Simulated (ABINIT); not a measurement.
# BW (Cmcm) in ABINIT: a series of runs

The runs below take BW through single point, with PBEsol.

Everything below comes from runs of ABINIT 10.8.3 (patched build). Logs are shortened: lines on timing, memory, paths and dates and some standing lists are left out, and cuts for length are marked. The log counts tension as positive stress, the text compression.

**1. Starting point**

The structure is orthorhombic, space group Cmcm (No. 63). Conventional cell: a = 3.162 Å, b = 8.482 Å, c = 3.095 Å, α = 90.00°, β = 90.00°, γ = 90.00°. W (site symmetry m2m) has 7 B at 2.32 to 2.50 Å as nearest neighbours. B (site symmetry m2m) is surrounded by 2 B at 1.86 Å.

The cell comes from a database or a generator and needn't be the stable form of this composition.

**2. Single point, PBEsol**

Input file run.abi:

```
# Pseudopotentials
pp_dirpath "./"
pseudos "W.upf, B.upf"

# Structure
acell 3*1.0
rprim
     2.9874794822    -8.0145470981     0.0000000000
     2.9874794822     8.0145470981     0.0000000000
     0.0000000000     0.0000000000     5.8489414061
ntypat 2
znucl 74 5
natom 4
typat 1 1 2 2
xred
     0.1446147700     0.8553852300     0.2500000000
     0.8553852300     0.1446147700     0.7500000000
     0.4389781600     0.5610218400     0.2500000000
     0.5610218400     0.4389781600     0.7500000000
chkprim 0
chksymtnons 0
tolsym 1.0e-6

# Plane-wave basis
ecut 1034.032677 eV

# k points
kptopt 1
ngkpt 9 9 9
nshiftk 1
shiftk 0.0 0.0 0.0

# Exchange and correlation
ixc -116133

# Bands and occupations
nband 21
occopt 3
tsmear 0.05 eV

# SCF cycle
nstep 100
tolvrs 1.0e-10

# Output
iomode 3
prtwf 0
prtden 0
prteig 0
prtebands 0
enunit 2
```

Potentials or basis: PseudoDojo NC SR PBEsol v0.4.1 standard.

On the command line:

```bash
$ abinit run.abi > log 2>&1
```

run.abo:

```text
.Version 10.8.3 of ABINIT
 Symmetries : space group Cm c m (# 63); Bravais oC (1-face-center ortho.)
================================================================================
 Values of the parameters that define the memory need of the present run
     intxc =       0    ionmov =       0      iscf =       7    lmnmax =       8
     lnmax =       8     mgfft =      48  mpssoang =       4    mqgrid =    3001
     natom =       4  nloc_mem =       1    nspden =       1   nspinor =       1
    nsppol =       1      nsym =       8    n1xccc =    2501    ntypat =       2
    occopt =       3   xclevel =       2
       mpw =        3156          nfft =       82944          nkpt =         125
================================================================================
================================================================================

--------------------------------------------------------------------------------
------------- Echo of variables that govern the present computation ------------
--------------------------------------------------------------------------------
 -outvars: echo values of preprocessed input variables --------
            acell      1.0000000000E+00  1.0000000000E+00  1.0000000000E+00 Bohr
              amu      1.83850000E+02  1.08110000E+01
          chkprim           0
      chksymtnons           0
             ecut      3.80000000E+01 Hartree
           enunit           2
                       outvar_i_n : Printing only first  50 k-points.
              ixc     -116133
                       outvar_i_n : Printing only first  50 k-points.
         kptrlatt        9    0    0      0    9    0      0    0    9
          kptrlen      5.26404727E+01
            natom           4
            nband          21
            ngfft          48      48      36
             nkpt         125
            nstep         100
             nsym           8
           ntypat           2
                       prtocc : prtvol=0, do not print more k-points.
           occopt           3
           prtden           0
        prtebands           0
           prteig           0
            prtwf           0
            rprim      2.9874794822E+00 -8.0145470981E+00  0.0000000000E+00
                       2.9874794822E+00  8.0145470981E+00  0.0000000000E+00
                       0.0000000000E+00  0.0000000000E+00  5.8489414061E+00
          spgroup          63
           tolsym      1.00000000E-06
           tolvrs      1.00000000E-10
           tsmear      1.83746611E-03 Hartree
            typat      1  1  2  2
                       outvars : Printing only first  50 k-points.
           xangst      1.5809060589E+00  3.0144597408E+00  7.7378162448E-01
                       1.5809060589E+00 -3.0144597408E+00  2.3213448734E+00
                       1.5809060589E+00  5.1760136454E-01  7.7378162448E-01
                       1.5809060589E+00 -5.1760136454E-01  2.3213448734E+00
            xcart      2.9874794822E+00  5.6965033276E+00  1.4622353515E+00
                       2.9874794822E+00 -5.6965033276E+00  4.3867060546E+00
                       2.9874794822E+00  9.7812482139E-01  1.4622353515E+00
                       2.9874794822E+00 -9.7812482139E-01  4.3867060546E+00
             xred      1.4461477000E-01  8.5538523000E-01  2.5000000000E-01
                       8.5538523000E-01  1.4461477000E-01  7.5000000000E-01
                       4.3897816000E-01  5.6102184000E-01  2.5000000000E-01
                       5.6102184000E-01  4.3897816000E-01  7.5000000000E-01
            znucl       74.00000    5.00000

================================================================================

 chkinp: Checking input parameters for consistency.

================================================================================
== DATASET  1 ==================================================================

--- !DatasetInfo
iteration_state: {dtset: 1, }
dimensions: {natom: 4, nkpt: 125, mband: 21, nsppol: 1, nspinor: 1, nspden: 1, mpw: 3156, }
cutoff_energies: {ecut:  38.0, pawecutdg:  -1.0, }
electrons: {nelect:   3.40000000E+01, charge:   0.00000000E+00, occopt:   3.00000000E+00, tsmear:   1.83746611E-03, }
meta: {optdriver: 0, ionmov: 0, optcell: 0, iscf: 7, paral_kgb: 0, }
...

 Real(R)+Recip(G) space primitive vectors, cartesian coordinates (Bohr,Bohr^-1):
 R(1)=  2.9874795 -8.0145471  0.0000000  G(1)=  0.1673652 -0.0623866  0.0000000
 R(2)=  2.9874795  8.0145471  0.0000000  G(2)=  0.1673652  0.0623866  0.0000000
 R(3)=  0.0000000  0.0000000  5.8489414  G(3)=  0.0000000  0.0000000  0.1709711
 Unit cell volume ucvol=  2.8008586E+02 bohr^3
 Angles (23,13,12)=  9.00000000E+01  9.00000000E+01  1.39113404E+02 degrees

 getcut: wavevector=  0.0000  0.0000  0.0000  ngfft=  48  48  36
         ecut(hartree)=     38.000   => boxcut(ratio)=   2.02242

--- Pseudopotential description ------------------------------------------------
- pspini: atom type   1  psp file is ./W.upf
12 -116133 3 -1 1396                          pspcod,pspxc,lmax,lloc,mmax
     nproj     2     2     2     2

- pspini: atom type   2  psp file is ./B.upf
12 -116133 1 -1 1534                          pspcod,pspxc,lmax,lloc,mmax
     nproj     2     2     0     0

   1.00063464E+03                                ecore*ucvol(ha*bohr**3)
--------------------------------------------------------------------------------

================================================================================

--- !BeginCycle
iteration_state: {dtset: 1, }
solver: {iscf: 7, nstep: 100, nline: 4, wfoptalg: 0, }
tolerances: {tolvrs: 1.00E-10, }
...

     iter   Etot(hartree)      deltaE(h)  residm     vres2
 ETOT  1  -157.33721033005    -1.573E+02 1.489E-01 1.381E+03
 ETOT  2  -157.48996772716    -1.528E-01 1.732E-01 9.998E+02
 ETOT  3  -157.59597722342    -1.060E-01 2.254E-02 2.325E+00
 ETOT  4  -157.59644375745    -4.665E-04 1.745E-02 3.873E-01
 ETOT  5  -157.59649759630    -5.384E-05 7.257E-03 4.021E-02
 ETOT  6  -157.59650285962    -5.263E-06 5.000E-03 7.975E-04
 ETOT  7  -157.59650308545    -2.258E-07 3.564E-03 1.258E-05
 ETOT  8  -157.59650310574    -2.029E-08 3.886E-03 8.747E-07
 ETOT  9  -157.59650310877    -3.036E-09 2.118E-03 8.199E-09
 ETOT 10  -157.59650310925    -4.815E-10 2.896E-03 5.388E-09
 ETOT 11  -157.59650310934    -8.251E-11 1.448E-03 1.109E-09
 ETOT 12  -157.59650310935    -1.370E-11 1.820E-03 4.849E-11

 At SCF step   12       vres2   =  4.85E-11 < tolvrs=  1.00E-10 =>converged.

 Cartesian components of stress tensor (hartree/bohr^3)
  sigma(1 1)=  1.16935663E-04  sigma(3 2)=  0.00000000E+00
  sigma(2 2)=  1.14357999E-04  sigma(3 1)=  0.00000000E+00
  sigma(3 3)=  1.20341815E-04  sigma(2 1)=  0.00000000E+00

--- !ResultsGS
iteration_state: {dtset: 1, }
comment   : Summary of ground state results
lattice_vectors:
- [  2.9874795,  -8.0145471,   0.0000000, ]
- [  2.9874795,   8.0145471,   0.0000000, ]
- [  0.0000000,   0.0000000,   5.8489414, ]
lattice_lengths: [   8.55324,    8.55324,    5.84894, ]
lattice_angles: [ 90.000,  90.000, 139.113, ] # degrees, (23, 13, 12)
lattice_volume:   2.8008586E+02
convergence: {deltae: -1.370E-11, res2:  4.849E-11, residm:  1.820E-03, diffor: null, }
etotal    :  -1.57596503E+02
entropy   :   0.00000000E+00
fermie    :   6.88195135E-01
cartesian_stress_tensor: # hartree/bohr^3
- [  1.16935663E-04,   0.00000000E+00,   0.00000000E+00, ]
- [  0.00000000E+00,   1.14357999E-04,   0.00000000E+00, ]
- [  0.00000000E+00,   0.00000000E+00,   1.20341815E-04, ]
pressure_GPa:  -3.4485E+00
xred      :
- [  1.4461E-01,   8.5539E-01,   2.5000E-01,  W]
- [  8.5539E-01,   1.4461E-01,   7.5000E-01,  W]
- [  4.3898E-01,   5.6102E-01,   2.5000E-01,  B]
- [  5.6102E-01,   4.3898E-01,   7.5000E-01,  B]
cartesian_forces: # hartree/bohr
- [ -4.58953063E-20,  -5.91048724E-04,   6.40644014E-31, ]
- [ -6.25249109E-20,   5.91048724E-04,   2.36026742E-31, ]
- [  1.14842057E-19,   8.80864435E-04,  -4.38335378E-31, ]
- [ -6.42183972E-21,  -8.80864435E-04,  -4.38335378E-31, ]
force_length_stats: {min:   5.91048724E-04, max:   8.80864435E-04, mean:   7.35956580E-04, }
...

 Integrated electronic density in atomic spheres:
 ------------------------------------------------
 Atom  Sphere_radius  Integrated_density
    1        2.00000         10.22215400
    2        2.00000         10.22215400
    3        2.00000          2.73748635
    4        2.00000          2.73748635
================================================================================

 ----iterations are completed or convergence reached----

 Mean square residual over all n,k,spin=   53.375E-07; max=  18.197E-04
 reduced coordinates (array xred) for    4 atoms
       0.144614770000      0.855385230000      0.250000000000
       0.855385230000      0.144614770000      0.750000000000
       0.438978160000      0.561021840000      0.250000000000
       0.561021840000      0.438978160000      0.750000000000
 rms dE/dt=  4.9085E-03; max dE/dt=  7.0597E-03; dE/dt below (all hartree)
    1      -0.004736987838      0.004736987838     -0.000000000000
    2       0.004736987838     -0.004736987838     -0.000000000000
    3       0.007059729503     -0.007059729503      0.000000000000
    4      -0.007059729503      0.007059729503      0.000000000000

 cartesian coordinates (angstrom) at end:
    1      1.58090605894803     3.01445974075832     0.77378162447882
    2      1.58090605894803    -3.01445974075832     2.32134487343647
    3      1.58090605894803     0.51760136454460     0.77378162447882
    4      1.58090605894803    -0.51760136454460     2.32134487343647

 cartesian forces (hartree/bohr) at end:
    1     -0.00000000000000    -0.00059104872429     0.00000000000000
    2     -0.00000000000000     0.00059104872429     0.00000000000000
    3      0.00000000000000     0.00088086443518    -0.00000000000000
    4     -0.00000000000000    -0.00088086443518    -0.00000000000000
 frms,max,avg= 4.3306288E-04 8.8086444E-04   0.000E+00  0.000E+00  0.000E+00 h/b

 cartesian forces (eV/Angstrom) at end:
    1     -0.00000000000000    -0.03039294740296     0.00000000000000
    2     -0.00000000000000     0.03039294740296     0.00000000000000
    3      0.00000000000000     0.04529587045397    -0.00000000000000
    4     -0.00000000000000    -0.04529587045397    -0.00000000000000
 frms,max,avg= 2.2268989E-02 4.5295870E-02   0.000E+00  0.000E+00  0.000E+00 e/A
 length scales=  1.000000000000  1.000000000000  1.000000000000 bohr
              =  0.529177210544  0.529177210544  0.529177210544 angstroms
 Fermi (or HOMO) energy (hartree) =   0.68820   Average Vxc (hartree)=  -0.52067
 Eigenvalues (hartree) for nkpt= 125  k points:
 kpt#   1, nband= 21, wtk=  0.00137, kpt=  0.0000  0.0000  0.0000 (reduced coord)
  -2.05504   -2.05118   -0.75622   -0.74207   -0.74196   -0.73374   -0.72722   -0.72663
   0.16532    0.35657    0.48403    0.50120    0.51445    0.52010    0.58317    0.63931
   0.66061    0.68689    0.72993    0.73010    0.76958
      occupation numbers for kpt#   1
   2.00000    2.00000    2.00000    2.00000    2.00000    2.00000    2.00000    2.00000
   2.00000    2.00000    2.00000    2.00000    2.00000    2.00000    2.00000    2.00000
   2.00000    1.34010    0.00000    0.00000    0.00000
 prteigrs : prtvol=0 or 1, do not print more k-points.

 Fermi (or HOMO) energy (eV) =  18.72674   Average Vxc (eV)= -14.16809
 Eigenvalues (   eV  ) for nkpt= 125  k points:
 kpt#   1, nband= 21, wtk=  0.00137, kpt=  0.0000  0.0000  0.0000 (reduced coord)
 -55.92060  -55.81557  -20.57784  -20.19283  -20.18965  -19.96610  -19.78873  -19.77266
   4.49849    9.70287   13.17100   13.63840   13.99894   14.15267   15.86897   17.39641
  17.97618   18.69132   19.86250   19.86715   20.94122
 prteigrs : prtvol=0 or 1, do not print more k-points.

--- !EnergyTerms
iteration_state     : {dtset: 1, }
comment             : Components of total free energy in Hartree
kinetic             :  4.49264304833828E+01
hartree             :  1.76543449053506E+01
xc                  : -3.55183493221412E+01
Ewald energy        : -1.25476205086155E+02
psp_core            :  3.57259962971498E+00
local_psp           : -8.81084966690092E+01
non_local_psp       :  2.53536104064789E+01
internal            : -1.57596065652379E+02
'-kT*entropy'       : -4.37456972564174E-04
total_energy        : -1.57596503109351E+02
total_energy_eV     : -4.28841931712450E+03
band_energy         : -8.40758038401284E+00
...

 Cartesian components of stress tensor (hartree/bohr^3)
  sigma(1 1)=  1.16935663E-04  sigma(3 2)=  0.00000000E+00
  sigma(2 2)=  1.14357999E-04  sigma(3 1)=  0.00000000E+00
  sigma(3 3)=  1.20341815E-04  sigma(2 1)=  0.00000000E+00

-Cartesian components of stress tensor (GPa)         [Pressure= -3.4485E+00 GPa]
- sigma(1 1)=  3.44036597E+00  sigma(3 2)=  0.00000000E+00
- sigma(2 2)=  3.36452850E+00  sigma(3 1)=  0.00000000E+00
- sigma(3 3)=  3.54057845E+00  sigma(2 1)=  0.00000000E+00

== END DATASET(S) ==============================================================
================================================================================

 -outvars: echo values of variables after computation  --------
            acell      1.0000000000E+00  1.0000000000E+00  1.0000000000E+00 Bohr
           etotal     -1.5759650311E+02
            fcart     -4.5895306320E-20 -5.9104872429E-04  6.4064401396E-31
                      -6.2524910929E-20  5.9104872429E-04  2.3602674198E-31
                       1.1484205697E-19  8.8086443518E-04 -4.3833537797E-31
                      -6.4218397205E-21 -8.8086443518E-04 -4.3833537797E-31
            rprim      2.9874794822E+00 -8.0145470981E+00  0.0000000000E+00
                       2.9874794822E+00  8.0145470981E+00  0.0000000000E+00
                       0.0000000000E+00  0.0000000000E+00  5.8489414061E+00
           strten      1.1693566255E-04  1.1435799919E-04  1.2034181539E-04
                       0.0000000000E+00  0.0000000000E+00  0.0000000000E+00
           xangst      1.5809060589E+00  3.0144597408E+00  7.7378162448E-01
                       1.5809060589E+00 -3.0144597408E+00  2.3213448734E+00
                       1.5809060589E+00  5.1760136454E-01  7.7378162448E-01
                       1.5809060589E+00 -5.1760136454E-01  2.3213448734E+00
             xred      1.4461477000E-01  8.5538523000E-01  2.5000000000E-01
                       8.5538523000E-01  1.4461477000E-01  7.5000000000E-01
                       4.3897816000E-01  5.6102184000E-01  2.5000000000E-01
                       5.6102184000E-01  4.3897816000E-01  7.5000000000E-01
 Calculation completed.
```

It took 4.4 min on 1 thread of Intel Xeon 6975P-C (Granite Rapids), shared host; peak memory 0.2 GiB.

What came out:

* Free energy: -4288.4193 eV
* Pressure: -3.4 GPa
* Largest force: 0.045 eV/Å
* Band gap on the k mesh: none (metal or under the smearing width)
* Valence electrons inside the program's atomic spheres: W 10.22; B 2.74

Forces on the atoms (eV/Å):
```
W    0.000 -0.030  0.000
W    0.000  0.030  0.000
B    0.000  0.045  0.000
B    0.000 -0.045  0.000
```

**3. Single point, PBEsol**

run.abi is that of step 2.

Potentials or basis: PseudoDojo NC SR PBEsol v0.4 stringent.

On the command line:

```bash
$ abinit run.abi > log 2>&1
```

Wall time 4.4 min (1 thread of Intel Xeon 6975P-C (Granite Rapids), shared host); peak memory 0.2 GiB.

Results (log left out):

```yaml
Free_energy: -4288.4193 eV
Pressure: -3.4 GPa
Largest_force: 0.045 eV/Å
Band_gap_on_the_k_mesh: none (metal or under the smearing width)
Valence_electrons_inside_the_program's_atomic_spheres: W 10.22; B 2.74
```

Forces in eV/Å, atoms in the order of the input:
```
W    0.000 -0.030  0.000
W    0.000  0.030  0.000
B    0.000  0.045  0.000
B    0.000 -0.045  0.000
```

Stress tensor (GPa, compression positive):
```
-3.44  0.00  0.00
 0.00 -3.36  0.00
 0.00  0.00 -3.54
```

Levels at points of the mesh, in eV from the Fermi level:
```
           k point  band 15  band 16  band 17  band 18  band 19  band 20
(0.00, 0.00, 0.00)    -2.86    -1.33    -0.75    -0.04     1.14     1.14
```

The run has no spin-orbit coupling, so splittings on W are missing.

**4. Single point, PBEsol**

run.abi, as its differences from that of step 3:

```diff
@@ -2,3 +2,3 @@
 pp_dirpath "./"
-pseudos "W.upf, B.upf"
+pseudos "W.GGA_PBE-JTH.xml, B.GGA_PBE-JTH.xml"
 
@@ -24,3 +24,5 @@
 # Plane-wave basis
-ecut 1034.032677 eV
+ecut 435.382180 eV
+pawecutdg 32.0
+pawxcdev 0
 
@@ -42,3 +44,3 @@
 nstep 100
-tolvrs 1.0e-10
+tolvrs 1.0e-9
```

Potentials or basis: JTH PAW PBE v2.0.

On the command line:

```bash
$ abinit run.abi > log 2>&1
```

Run time: 66 s. Hardware: 1 thread of Intel Xeon 6975P-C (Granite Rapids), shared host; peak memory 0.17 GiB.

It converged, with:

* Free energy: -3917.3704 eV
* Pressure: -3.8 GPa
* Largest force: 0.044 eV/Å
* Band gap on the k mesh: none (metal or under the smearing width)
* Valence electrons inside the program's atomic spheres: W 11.85; B 1.84

Forces in eV/Å, atoms in the order of the input:
```
W    0.000 -0.033  0.000
W    0.000  0.033  0.000
B    0.000  0.044  0.000
B    0.000 -0.044  0.000
```

Stress tensor (GPa, compression positive):
```
-3.74  0.00  0.00
 0.00 -3.64  0.00
 0.00  0.00 -3.89
```

Levels at points of the mesh, in eV from the Fermi level:
```
           k point  band 15  band 16  band 17  band 18  band 19  band 20
(0.00, 0.00, 0.00)    -2.87    -1.33    -0.75    -0.03     1.14     1.14
```

Caveat: the PAW data sets were made with another functional, which shifts forces and pressure a little.

**5. The runs side by side**

| potentials or basis | cutoff (eV) | fine-grid cutoff | gap on the mesh (eV) | pressure (GPa) | largest force (eV/Å) |
| --- | --- | --- | --- | --- | --- |
| PseudoDojo NC SR PBEsol v0.4.1 standard | 1034 | - | none | -3.4 | 0.05 |
| PseudoDojo NC SR PBEsol v0.4 stringent | 1034 | - | none | -3.4 | 0.05 |
| JTH PAW PBE v2.0 | 435 | 870.764 eV | none | -3.8 | 0.04 |

Alike in all rows: task single point; level PBEsol; no spin polarisation; cell as given; k mesh 9 × 9 × 9; smearing fermi-dirac 0.05 eV.

Caveats: the PAW data sets were made with another functional, which shifts forces and pressure a little (some runs).

Total energies depend on the potentials used, so only differences within one code and one set of settings carry meaning.
